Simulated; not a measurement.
**BAs: normal modes and further scans**

This session takes BAs and sets out to get the zone-centre phonons and trace the energy along mode 4.

Computed with an electronic-structure code (DFT r2SCAN, scalar-relativistic, plane waves, PAW, unless a step's input says otherwise).

3 further runs of the same task are left out: 3 set aside as unsound or not needed. Runs told in other sessions of the task aren't counted.

## (1) The starting structure

The structure is cubic, space group F-43m (No. 216). Conventional cell: a = 4.784 Å, b = 4.784 Å, c = 4.784 Å, α = 90.00°, β = 90.00°, γ = 90.00°. B (site symmetry -43m) is surrounded by 4 As at 2.07 Å. Around As (site symmetry -43m) lie 4 B at 2.07 Å.

As a file:

```
CELL_PARAMETERS angstrom
0.00000 -2.39192 -2.39192
-2.39192 0.00000 -2.39192
2.39192 2.39192 -4.78383
ATOMIC_POSITIONS crystal
B 0.00000 0.00000 0.00000
B 0.50000 0.50000 0.50000
As 0.37500 0.37500 0.87500
As 0.87500 0.87500 0.37500
```

It is built from the cell relaxed beforehand with the same method (13.68 Å³/atom).

## (2) The undisturbed cell

The input, input.yaml:

```yaml
crystal:
  lattice:
    - [0.0, -2.3919171962, -2.3919171962]
    - [-2.3919171962, 0.0, -2.3919171962]
    - [2.3919171962, 2.3919171962, -4.7838343925]
  atoms:
    - { symbol: B, position: [0.0, 0.0, 0.0] }
    - { symbol: B, position: [0.5, 0.5, 0.5] }
    - { symbol: As, position: [0.375, 0.375, 0.875] }
    - { symbol: As, position: [0.875, 0.875, 0.375] }
basis:
  ecutwfc: 500
kpoints:
  mp_grid: { grid: [12, 12, 10] }
hamiltonian:
  xc: r2scan
scf:
  occupations: { method: gaussian, width: 0.05 }
output:
  forces: true
  stress: true
  eigenvalues: true
```

Command:

```sh
$ dft run input.yaml --threads 2 --pin off --max-ram 5120MiB --backend cpu --events-out ev --progress --plain --runs-dir out
```

The program printed (excerpt; [...] marks lines left out):

```text
Warning: crystal.symmetry: narrowed to the stabiliser of the k-point mesh — unitary ops 12 → 4; excluded 8 operations that carry a point of the 12×12×10 mesh (shift [0, 0, 0]) off the mesh (the run samples exactly the mesh kpoints.mp_grid names, as under crystal.symmetry.detect: false, [...]
Warning: RAYON_NUM_THREADS=2 ignored (pool sized by the plan → 2); use --threads N
[...]
Pseudopotentials: kind: paw
Pseudopotential: B, paw, valence charge 3, recommended cutoff 500 eV (meta_gga), B.paw
Pseudopotential: As, paw, valence charge 15, recommended cutoff 500 eV (meta_gga), As.paw
Functional definition: r2SCAN
[...]
Crystal: 4 atoms, lattice volume = 54.739 Å³
Basis set: ecut = 500 eV, 1425 PW (Γ), exchange–correlation on 100×100×180 points (64 copies of the dense FFT grid, shifted against one another)
Bands: 22, of which v1, the nominal top of the filled ones, is band 18 counted from 1 (17 counted from 0)
Symmetry: 4 space group operations
k-points: 398 of 1440 (time reversal used)
[...]
SCF iter   1: F=—  HF=-10042.635792 eV  |F-HF|=—  |Δ(HF+E_count)|=         —  Δρ=5.91e-3  dr2=2.12e-2  dr2_τ=1.88e-1  ethr=1.77e-3  ⟨swp⟩=5.8  Hψ=40117  notcnv=0
[...]
SCF iter   6: F=-10042.684096 eV  HF=-10042.684096 eV  |F-HF|=5.55e-10  |Δ(HF+E_count)|=   4.55e-8  Δρ=2.49e-6  dr2=1.15e-9  dr2_τ=4.52e-11  ethr=9.38e-11  ⟨swp⟩=3.1  Hψ=33912  notcnv=0
[...]
SCF converged after 6 iterations
Free energy (F): -10042.684096 eV
[...]
E sigma→0 (E₀):  -10042.684096 eV
Fermi energy:    11.661135 eV
[...]
--- Forces (eV/Å), atoms counted from 1 ---
  atom   1  B     -0.00005285    -0.00005285     0.00005155
  atom   2  B     -0.00005285    -0.00005285     0.00005155
  atom   3  As     0.00004946     0.00004946    -0.00005074
  atom   4  As     0.00004946     0.00004946    -0.00005074
[...]
--- Stress (GPa, compression-positive) ---
        0.003140      -0.000305       0.000302
       -0.000305       0.003140       0.000302
        0.000302       0.000302       0.003142
  P = ⅓ Tr σ = 0.0031 GPa (0.031 kbar)
--- Band table (eV; the first three rows and the last of 398) ---
  k-point 0: bands = ["-25.6437", "-25.6437", "-25.6437", "-25.6402", "-25.6368", "-25.6368", "-25.6152", "-25.6152", "-25.6127", "-25.6127", "-5.1549", "-2.1417", "1.7569", "9.0365", "9.0365", "10.9688", "10.9688", "10.9688", "13.9084", "14.4057", "14.4057", "14.4057"]
[...]
```

It took 51 s on 2 threads of Intel Xeon Platinum 8259CL at 2.50GHz (Skylake/Cascade Lake), shared host; peak memory 0.94 GiB.

The cell is repeated 2 times, 4 atoms in all. The reference gives a free energy of -10042.6841 eV, pressure 0.00 GPa, largest force 0.000 eV/Å and gap on the mesh 1.39 eV.

## (3) Normal modes

input.yaml, as its differences from that of step 2:

```diff
@@ -19,4 +19,8 @@
 output:
-  forces: true
-  stress: true
   eigenvalues: true
+phonons:
+  method: fd
+  supercell: [1, 1, 1]
+  amplitude: 0.02
+  eigenvectors: true
+  dielectric: false
```

Command:

```sh
$ dft run input.yaml --threads 2 --pin off --max-ram 5120MiB --backend cpu --events-out ev --progress --plain --runs-dir out
```

The program printed (excerpt; [...] marks lines left out):

```text
Warning: crystal.symmetry: narrowed to the stabiliser of the k-point mesh — unitary ops 12 → 4; excluded 8 operations that carry a point of the 12×12×10 mesh (shift [0, 0, 0]) off the mesh (the run samples exactly the mesh kpoints.mp_grid names, as under crystal.symmetry.detect: false, [...]
Warning: RAYON_NUM_THREADS=2 ignored (pool sized by the plan → 2); use --threads N
[...]
[... 4 set-up lines as earlier in the session ...]
[...]
Crystal: 4 atoms, lattice volume = 54.739 Å³
Basis set: ecut = 500 eV, 1425 PW (Γ), exchange–correlation on 125×125×225 points (125 copies of the dense FFT grid, shifted against one another)
Bands: 22, of which v1, the nominal top of the filled ones, is band 18 counted from 1 (17 counted from 0)
[... 1 set-up line as earlier in the session ...]
k-points: 398 of 1440 (time reversal used)
[...]
Free energy (F): -10042.684099 eV
[...]
E sigma→0 (E₀):  -10042.684099 eV
Fermi energy:    11.661126 eV
[...]
--- Forces (eV/Å), atoms counted from 1 ---
  atom   1  B     -0.00005030    -0.00005030     0.00005076
  atom   2  B     -0.00005030    -0.00005030     0.00005076
  atom   3  As     0.00005071     0.00005071    -0.00005030
  atom   4  As     0.00005071     0.00005071    -0.00005030
[...]
--- Band table (eV; the first three rows and the last of 398) ---
[... band rows left out ...]
[...]
--- Phonons: 8 displaced members + reference (amplitude 0.02 Å, Σ member SCF iterations 54) ---
  symmetry images taken by strict's conditions (phonons.symmetry_images: auto; settled by no image being taken that strict refuses)
  ASR residual: 3.784e-5 → 0.000e0 eV/Å²; symmetrization residual: 4.785e-5 eV/Å²
  largest component of a force at the reference: 5.1e-5 eV/Å
  ASR residual per site (eV/Å²): 3.78e-5 3.78e-5 1.91e-5 1.91e-5
  Γ frequencies (cm⁻¹): 0.00 0.00 0.00 144.31 144.31 313.16 668.43 668.43 696.93 696.93 696.95 706.39
  density of states and harmonic sums: on the 21×21×11 q-mesh, interpolated from the force constants of a 1×1×1 supercell (no non-analytic term)
  largest difference from the sums on the solved wave vectors: F 2.95e-1 eV, S 5.53e-4 and C_V 2.58e-4 eV/K
[...]
```

It took 9.5 min on 2 threads of Intel Xeon Platinum 8259CL at 2.50GHz (Skylake/Cascade Lake), shared host; peak memory 1.6 GiB.

Wavenumbers in cm⁻¹, from the file of eigenvectors (i: imaginary; no LO–TO term): 1: 0, 2: 0, 3: 0, 4: 144, 5: 144, 6: 313, 7: 668, 8: 668, 9: 697, 10: 697, 11: 697, 12: 706. The cell doubles the primitive one, so its zone centre also holds the primitive cell's point q = (0, 0, 1/2). Three modes near zero are the rigid translations.

## (4) The scan: a frozen normal mode

Mode 4 of the phonon run on this cell, counted from the lowest, is frozen in: each atom moves by x times its row below, so x is the largest displacement.

```
atom      ux      uy      uz
  B1   0.716  -0.358   0.358
  B2  -0.716   0.358  -0.358
 As3   0.817  -0.408   0.408
 As4  -0.817   0.408  -0.408
```

## (5) At x = -0.300 Å

The input, input.yaml:

```yaml
crystal:
  lattice:
    - [0.0, -2.3919171962, -2.3919171962]
    - [-2.3919171962, 0.0, -2.3919171962]
    - [2.3919171962, 2.3919171962, -4.7838343925]
  atoms:
    - { symbol: B, position: [-0.0449154123, 0.0898307298, 9.47e-08] }
    - { symbol: B, position: [0.5449154123, 0.4101692702, 0.4999999053] }
    - { symbol: As, position: [0.323796533, 0.4774069765, 0.8749999575] }
    - { symbol: As, position: [0.926203467, 0.7725930235, 0.3750000425] }
basis:
  ecutwfc: 500
kpoints:
  mp_grid: { grid: [12, 12, 10] }
hamiltonian:
  xc: r2scan
scf:
  occupations: { method: gaussian, width: 0.05 }
output:
  forces: true
  stress: true
  eigenvalues: true
```

Command:

```sh
$ dft run input.yaml --threads 2 --pin off --max-ram 5120MiB --backend cpu --events-out ev --progress --plain --runs-dir out
```

The program printed (excerpt; [...] marks lines left out):

```text
Warning: crystal.symmetry: narrowed to the stabiliser of the k-point mesh — unitary ops 2 → 1; excluded 1 operation that carries a point of the 12×12×10 mesh (shift [0, 0, 0]) off the mesh (the run samples exactly the mesh kpoints.mp_grid names, as under crystal.symmetry.detect: false, [...]
Warning: RAYON_NUM_THREADS=2 ignored (pool sized by the plan → 2); use --threads N
[...]
[... 4 set-up lines as earlier in the session ...]
[...]
Crystal: 4 atoms, lattice volume = 54.739 Å³
Basis set: ecut = 500 eV, 1425 PW (Γ), exchange–correlation on 100×100×180 points (64 copies of the dense FFT grid, shifted against one another)
Bands: 22, of which v1, the nominal top of the filled ones, is band 18 counted from 1 (17 counted from 0)
Symmetry: 1 space group operations
k-points: 724 of 1440 (time reversal used)
[...]
SCF iter   1: F=—  HF=-10042.042757 eV  |F-HF|=—  |Δ(HF+E_count)|=         —  Δρ=6.36e-3  dr2=2.46e-2  dr2_τ=1.73e-1  ethr=1.77e-3  ⟨swp⟩=5.9  Hψ=74099  notcnv=0
[...]
SCF iter   7: F=-10042.090482 eV  HF=-10042.090482 eV  |F-HF|=9.43e-9  |Δ(HF+E_count)|=   5.92e-8  Δρ=5.77e-6  dr2=6.71e-9  dr2_τ=2.98e-10  ethr=1.72e-10  ⟨swp⟩=2.0  Hψ=53578  notcnv=0
[...]
SCF converged after 7 iterations
Free energy (F): -10042.090482 eV
[...]
E sigma→0 (E₀):  -10042.090482 eV
Fermi energy:    11.587028 eV
[...]
--- Forces (eV/Å), atoms counted from 1 ---
  atom   1  B      0.35951161     0.10078536    -0.10078284
  atom   2  B     -0.13159062     0.34688356    -0.34688449
  atom   3  As     1.28709833    -0.96544602     0.96544583
  atom   4  As    -1.51502241     0.51779543    -0.51779564
[...]
--- Stress (GPa, compression-positive) ---
       -3.495440       0.296546      -0.296544
        0.296545       0.446211       1.008421
       -0.296544       1.008421       0.446215
  P = ⅓ Tr σ = -0.8677 GPa (-8.677 kbar)
--- Band table (eV; the first three rows and the last of 724) ---
  k-point 0: bands = ["-25.6692", "-25.6656", "-25.6529", "-25.6511", "-25.6449", "-25.6349", "-25.6346", "-25.6299", "-25.6242", "-25.6187", "-5.1296", "-2.1322", "1.9337", "9.1589", "9.2652", "10.3960", "10.8007", "11.3648", "14.1876", "14.3030", "14.5237", "14.6516"]
[...]
```

Run time: 1.9 min. Hardware: 2 threads of Intel Xeon Platinum 8259CL at 2.50GHz (Skylake/Cascade Lake), shared host; peak memory 1.3 GiB.

## (6) Point x = 0.225 Å

The input, input.yaml:

```yaml
crystal:
  lattice:
    - [0.0, -2.3919171962, -2.3919171962]
    - [-2.3919171962, 0.0, -2.3919171962]
    - [2.3919171962, 2.3919171962, -4.7838343925]
  atoms:
    - { symbol: B, position: [0.0336865592, -0.0673730474, -7.1e-08] }
    - { symbol: B, position: [0.4663134408, 0.5673730474, 0.500000071] }
    - { symbol: As, position: [0.4134026003, 0.2981947676, 0.8750000319] }
    - { symbol: As, position: [0.8365973997, 0.9518052324, 0.3749999681] }
basis:
  ecutwfc: 500
kpoints:
  mp_grid: { grid: [12, 12, 10] }
hamiltonian:
  xc: r2scan
scf:
  occupations: { method: gaussian, width: 0.05 }
output:
  forces: true
  stress: true
  eigenvalues: true
```

Command:

```sh
$ dft run input.yaml --threads 2 --pin off --max-ram 5120MiB --backend cpu --events-out ev --progress --plain --runs-dir out
```

The program printed (excerpt; [...] marks lines left out):

```text
[...]
SCF converged after 6 iterations
Free energy (F): -10042.353636 eV
[...]
E sigma→0 (E₀):  -10042.353636 eV
Fermi energy:    11.658712 eV
[...]
--- Forces (eV/Å), atoms counted from 1 ---
  atom   1  B     -0.08539479     0.23013805    -0.23013992
  atom   2  B      0.25386179     0.06006890    -0.06006630
  atom   3  As    -1.14270166     0.40240146    -0.40240151
  atom   4  As     0.97422724    -0.69257827     0.69257968
[...]
--- Stress (GPa, compression-positive) ---
       -2.125350       0.042297      -0.042299
        0.042296       0.178490       0.700136
       -0.042297       0.700136       0.178493
  P = ⅓ Tr σ = -0.5895 GPa (-5.895 kbar)
--- Band table (eV; the first three rows and the last of 724) ---
  k-point 0: bands = ["-25.6590", "-25.6559", "-25.6487", "-25.6478", "-25.6411", "-25.6353", "-25.6255", "-25.6238", "-25.6216", "-25.6180", "-5.1403", "-2.1358", "1.8587", "9.1069", "9.1718", "10.6072", "10.8704", "11.1954", "14.0962", "14.3334", "14.4747", "14.5493"]
[...]
```

It took 1.7 min on 2 threads of Intel Xeon Platinum 8259CL at 2.50GHz (Skylake/Cascade Lake), shared host; peak memory 1.3 GiB.

## (7) At x = -0.150 Å

The input, input.yaml:

```yaml
crystal:
  lattice:
    - [0.0, -2.3919171962, -2.3919171962]
    - [-2.3919171962, 0.0, -2.3919171962]
    - [2.3919171962, 2.3919171962, -4.7838343925]
  atoms:
    - { symbol: B, position: [-0.0224577061, 0.0449153649, 4.74e-08] }
    - { symbol: B, position: [0.5224577061, 0.4550846351, 0.4999999526] }
    - { symbol: As, position: [0.3493982665, 0.4262034883, 0.8749999788] }
    - { symbol: As, position: [0.9006017335, 0.8237965117, 0.3750000212] }
basis:
  ecutwfc: 500
kpoints:
  mp_grid: { grid: [12, 12, 10] }
hamiltonian:
  xc: r2scan
scf:
  occupations: { method: gaussian, width: 0.05 }
output:
  forces: true
  stress: true
  eigenvalues: true
```

Command:

```sh
$ dft run input.yaml --threads 2 --pin off --max-ram 5120MiB --backend cpu --events-out ev --progress --plain --runs-dir out
```

The program printed (excerpt; [...] marks lines left out):

```text
Warning: crystal.symmetry: narrowed to the stabiliser of the k-point mesh — unitary ops 2 → 1; excluded 1 operation that carries a point of the 12×12×10 mesh (shift [0, 0, 0]) off the mesh (the run samples exactly the mesh kpoints.mp_grid names, as under crystal.symmetry.detect: false, [...]
Warning: RAYON_NUM_THREADS=2 ignored (pool sized by the plan → 2); use --threads N
[...]
[... 4 set-up lines as earlier in the session ...]
[...]
Crystal: 4 atoms, lattice volume = 54.739 Å³
Basis set: ecut = 500 eV, 1425 PW (Γ), exchange–correlation on 100×100×180 points (64 copies of the dense FFT grid, shifted against one another)
Bands: 22, of which v1, the nominal top of the filled ones, is band 18 counted from 1 (17 counted from 0)
[... 1 set-up line as earlier in the session ...]
k-points: 724 of 1440 (time reversal used)
[...]
SCF iter   1: F=—  HF=-10042.490679 eV  |F-HF|=—  |Δ(HF+E_count)|=         —  Δρ=6.00e-3  dr2=2.18e-2  dr2_τ=1.84e-1  ethr=1.77e-3  ⟨swp⟩=5.9  Hψ=74326  notcnv=0
[...]
SCF iter   6: F=-10042.538852 eV  HF=-10042.538852 eV  |F-HF|=3.26e-8  |Δ(HF+E_count)|=   1.06e-7  Δρ=1.25e-5  dr2=3.91e-8  dr2_τ=1.68e-9  ethr=2.78e-10  ⟨swp⟩=6.0  Hψ=68185  notcnv=0
[...]
SCF converged after 6 iterations
Free energy (F): -10042.538852 eV
[...]
E sigma→0 (E₀):  -10042.538852 eV
Fermi energy:    11.668448 eV
[...]
--- Forces (eV/Å), atoms counted from 1 ---
  atom   1  B      0.14637739     0.02034848    -0.02034630
  atom   2  B     -0.05707988     0.12208896    -0.12209191
  atom   3  As     0.66112077    -0.42967664     0.42967827
  atom   4  As    -0.75042380     0.28724253    -0.28724128
[...]
--- Stress (GPa, compression-positive) ---
       -0.996187      -0.029542       0.029543
       -0.029543       0.053006       0.360443
        0.029543       0.360443       0.053009
  P = ⅓ Tr σ = -0.2967 GPa (-2.967 kbar)
--- Band table (eV; the first three rows and the last of 724) ---
  k-point 0: bands = ["-25.6514", "-25.6498", "-25.6465", "-25.6431", "-25.6386", "-25.6359", "-25.6196", "-25.6191", "-25.6176", "-25.6161", "-5.1483", "-2.1389", "1.8028", "9.0682", "9.0984", "10.7933", "10.9237", "11.0707", "14.0007", "14.3712", "14.4371", "14.4710"]
[...]
```

Wall time 94 s (2 threads of Intel Xeon Platinum 8259CL at 2.50GHz (Skylake/Cascade Lake), shared host); peak memory 1.3 GiB.

## (8) Point x = 0.075 Å

The input, input.yaml:

```yaml
crystal:
  lattice:
    - [0.0, -2.3919171962, -2.3919171962]
    - [-2.3919171962, 0.0, -2.3919171962]
    - [2.3919171962, 2.3919171962, -4.7838343925]
  atoms:
    - { symbol: B, position: [0.0112288531, -0.0224576825, -2.37e-08] }
    - { symbol: B, position: [0.4887711469, 0.5224576825, 0.5000000237] }
    - { symbol: As, position: [0.3878008668, 0.3493982559, 0.8750000106] }
    - { symbol: As, position: [0.8621991332, 0.9006017441, 0.3749999894] }
basis:
  ecutwfc: 500
kpoints:
  mp_grid: { grid: [12, 12, 10] }
hamiltonian:
  xc: r2scan
scf:
  occupations: { method: gaussian, width: 0.05 }
output:
  forces: true
  stress: true
  eigenvalues: true
```

Command:

```sh
$ dft run input.yaml --threads 2 --pin off --max-ram 5120MiB --backend cpu --events-out ev --progress --plain --runs-dir out
```

The program printed (excerpt; [...] marks lines left out):

```text
Warning: crystal.symmetry: narrowed to the stabiliser of the k-point mesh — unitary ops 2 → 1; excluded 1 operation that carries a point of the 12×12×10 mesh (shift [0, 0, 0]) off the mesh (the run samples exactly the mesh kpoints.mp_grid names, as under crystal.symmetry.detect: false, [...]
Warning: RAYON_NUM_THREADS=2 ignored (pool sized by the plan → 2); use --threads N
[...]
[... 4 set-up lines as earlier in the session ...]
[...]
Crystal: 4 atoms, lattice volume = 54.739 Å³
Basis set: ecut = 500 eV, 1425 PW (Γ), exchange–correlation on 100×100×180 points (64 copies of the dense FFT grid, shifted against one another)
Bands: 22, of which v1, the nominal top of the filled ones, is band 18 counted from 1 (17 counted from 0)
[... 1 set-up line as earlier in the session ...]
k-points: 724 of 1440 (time reversal used)
[...]
SCF iter   1: F=—  HF=-10042.599805 eV  |F-HF|=—  |Δ(HF+E_count)|=         —  Δρ=5.92e-3  dr2=2.13e-2  dr2_τ=1.87e-1  ethr=1.77e-3  ⟨swp⟩=5.8  Hψ=73587  notcnv=0
[...]
SCF iter   6: F=-10042.648091 eV  HF=-10042.648091 eV  |F-HF|=1.06e-9  |Δ(HF+E_count)|=   4.93e-8  Δρ=5.25e-6  dr2=1.05e-8  dr2_τ=2.75e-10  ethr=1.15e-10  ⟨swp⟩=3.3  Hψ=63435  notcnv=0
[...]
SCF converged after 6 iterations
Free energy (F): -10042.648091 eV
[...]
E sigma→0 (E₀):  -10042.648091 eV
Fermi energy:    11.663503 eV
[...]
--- Forces (eV/Å), atoms counted from 1 ---
  atom   1  B     -0.03403763     0.04200397    -0.04200681
  atom   2  B      0.05864478    -0.00429237     0.00429319
  atom   3  As    -0.36434730     0.15788176    -0.15788176
  atom   4  As     0.33973272    -0.19559730     0.19559711
[...]
--- Stress (GPa, compression-positive) ---
       -0.255045      -0.015900       0.015898
       -0.015901       0.010762       0.098560
        0.015898       0.098560       0.010764
  P = ⅓ Tr σ = -0.0778 GPa (-0.778 kbar)
--- Band table (eV; the first three rows and the last of 724) ---
  k-point 0: bands = ["-25.6459", "-25.6456", "-25.6446", "-25.6406", "-25.6372", "-25.6366", "-25.6164", "-25.6161", "-25.6140", "-25.6138", "-5.1532", "-2.1410", "1.7684", "9.0445", "9.0522", "10.9224", "10.9573", "10.9944", "13.9330", "14.3967", "14.4137", "14.4223"]
[...]
```

It took 93 s on 2 threads of Intel Xeon Platinum 8259CL at 2.50GHz (Skylake/Cascade Lake), shared host; peak memory 1.3 GiB.

## (9) The scan collected

Collected from the runs (energy zero: the undisturbed cell):

| x (Å) | ΔE (meV/cell) | force along the mode (eV/Å) | pressure (GPa) | gap on the mesh (eV) |
| --- | --- | --- | --- | --- |
| -0.300 | 593.6 | 4.027 | -0.9 | 0.44 |
| -0.150 | 145.2 | 1.957 | -0.3 | 1.20 |
| 0.000 | 0.0 | 0.000 | 0.0 | 1.39 |
| 0.075 | 36.0 | -0.963 | -0.1 | 1.34 |
| 0.225 | 330.5 | -2.987 | -0.6 | 0.93 |

## (10) Results

| quantity | value |
| --- | --- |
| modes | 12 from 0 to 706 cm⁻¹ |
| harmonic wavenumber of the mode (frozen normal mode) | 144 cm⁻¹ |
| the same from the force at an amplitude of 0.075 Å (frozen normal mode) | 145 cm⁻¹ |

What this shows: Normal modes: the cell is stable against its own zone-centre modes, which says nothing of other wave vectors. Frozen normal mode: the force at the smallest amplitude gives 145 cm⁻¹ against 144 cm⁻¹ from the phonon run, so the curve is close to a parabola there. No sampled point lies below the undisturbed cell. The gap on the mesh stays between 0.44 and 1.39 eV.
